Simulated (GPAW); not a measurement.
PbO (Litharge):

```
Pb O
1.0
     3.99000    0.00000    0.00000
     0.00000    3.99000    0.00000
     0.00000    0.00000    5.01000
Pb O
2 2
Direct
  0.50000 0.00000 0.76000
  0.00000 0.50000 0.24000
  0.50000 0.50000 0.00000
  0.00000 0.00000 0.00000
```

Base run:

- Program: GPAW 26.7.0
- Functional: TB-mBJ
- Potentials or basis: GPAW PAW data sets for LDA (gpaw-data 1.2.1)
- Cutoff: 800 eV
- Basis: pw
- k mesh: 4 × 4 × 4
- Occupations: fermi-dirac, width 0.05 eV
- Spin: no spin polarisation

Its results: band gap on the k mesh 1.63 eV, indirect (least direct gap 3.00 eV).

Task: The run is repeated on the same cell with these changes: functional from TB-mBJ to PBE; potentials or basis from GPAW PAW data sets for LDA (gpaw-data 1.2.1) to PAW data sets generated in the run's folder for this functional. What comes out?

Result: Band gap on the k mesh 1.13 eV, indirect (least direct gap 2.13 eV).

Caveats: spin-orbit coupling is left out, which as a rule narrows the gap of such compounds by several tenths of an eV; a model potential gives levels but no total energy (some runs).

Not every run made on this cell is shown here.

Wall time of the runs with 4 atoms in the input: PBE band structure, 2.1 min; TB-mBJ single point, 3.2 min. They ran on one thread of Intel Xeon 6975P-C (Granite Rapids). The times give a sense of scale, and aren't a controlled comparison. The hosts were shared, so the times are rough.
